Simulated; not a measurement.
Input and output of a relaxation of cell and atoms on Nb₂O₅ (C2/m) from a database of computed structures (r2SCAN). The starting cell comes from a relaxation with PBE.

```yaml
crystal:
  lattice:
    - [6.4879291782, -1.9225506792, 0.010502903]
    - [6.4879291782, 1.9225506792, 0.010502903]
    - [-0.0522098735, 0.0, 4.026174242]
  atoms:
    - { symbol: Nb, position: [0.8538445712, 0.8538445712, 0.9327668396] }
    - { symbol: Nb, position: [0.1461554288, 0.1461554288, 0.0672331604] }
    - { symbol: O, position: [0.8522374308, 0.8522374308, 0.4910422894] }
    - { symbol: O, position: [0.1477625692, 0.1477625692, 0.5089577106] }
    - { symbol: O, position: [0.0, 0.0, 0.0] }
    - { symbol: O, position: [0.6846275393, 0.6846275393, 0.0038140391] }
    - { symbol: O, position: [0.3153724607, 0.3153724607, 0.9961859609] }
kpoints:
  mp_grid: { grid: [6, 6, 6] }
hamiltonian:
  xc: r2scan
scf:
  occupations: { method: fermi_dirac, width: 0.02 }
relax:
  f_tol: 0.005
  cell: {}
```

In the abridged output below, numbers in square brackets stand for lines, or ends of lines, that were taken out.
```
Pseudopotential: Nb, paw, valence charge 13, recommended cutoff 500 eV (meta_gga)
Pseudopotential: O, paw, valence charge 6, recommended cutoff 500 eV (meta_gga)
Functional definition: r2SCAN
Crystal: 7 atoms, lattice volume = 100.442 Å³
[1]
Bands: 35, of which v1, the nominal top of the filled ones, is band 28 counted from 1 (27 counted from 0)
Symmetry: 4 space group operations
Space group: C2/m (ITA 12)
[2]
preconditioner: auto → Resta (q_TF=auto, 2.475 Å⁻¹)  ε∞=5.1  [insulator: Δε(μ)=3.089 eV  σ=0.020 eV  ℏωp=23.4 eV]
relax step 1: F+E_penalty+E_count = -11977.31163161 eV  max|allowed force component| = 2.342e-1 eV/Å  Δτ_max = 0.0000 Å  P = -3.861 GPa  Ω = 100.442 Å³
--- Relaxed structure (6 steps of the walk, 6 accepted, 1 SCFs on fresh bases) ---
[3]
```

Question: What stood in the gaps? They hold the relaxed structure, the count of irreducible k points, cutoff and plane waves at Γ.

Answer:
```
[1]
Basis set: ecut = 500 eV, 2555 PW (Γ)
[2]
k-points: 68 of 216
[3]
  F+E_penalty+E_count = -11977.33785037 eV   max|allowed force component| = 1.841e-3 eV/Å
  cell:  # Å, volume = 98.1782 Å³
    - [6.447297, -1.911927, 0.007666]
    - [6.447297, 1.911927, 0.007666]
    - [-0.053572, 0.000000, 3.982256]
  atoms:
    - { symbol: Nb, position: [0.853649, 0.853649, 0.933486] }
    - { symbol: Nb, position: [0.146351, 0.146351, 0.066514] }
    - { symbol: O, position: [0.851223, 0.851223, 0.487936] }
    - { symbol: O, position: [0.148777, 0.148777, 0.512064] }
    - { symbol: O, position: [0.000000, 0.000000, 0.000000] }
    - { symbol: O, position: [0.684788, 0.684788, 0.003993] }
    - { symbol: O, position: [0.315212, 0.315212, 0.996007] }
```
Only the leading digits can be foreseen; the rest is this run's record.

The walk took 6 steps and changed the volume by -2.3 %. The last SCF, on a fresh basis, lies 3.7 meV an atom below the first. Final cell: space group C2/m (No. 12), monoclinic; a = 12.895 Å, b = 3.824 Å, c = 3.983 Å, β = 90.7° in the conventional setting, 14.03 Å³ an atom. Around Nb lie 6 O at 1.77–2.21 Å; around O lie 2 Nb at 1.77–2.21 Å; around O lie 2 Nb at 1.90 Å; around O lie 3 Nb at 1.99–2.20 Å.

Command: `dft run input.yaml --threads 2 --pin off --max-ram 29491MiB --backend cpu --events-out ev --progress --plain --runs-dir out`. Wall time 56 s on 2 threads of AMD EPYC 7R13 Processor (Zen 3), with other jobs on the host, load about 0.8 per core; peak host memory 1 GiB.

(Simulation; spin polarisation is off.)

Spin-orbit coupling is left out.
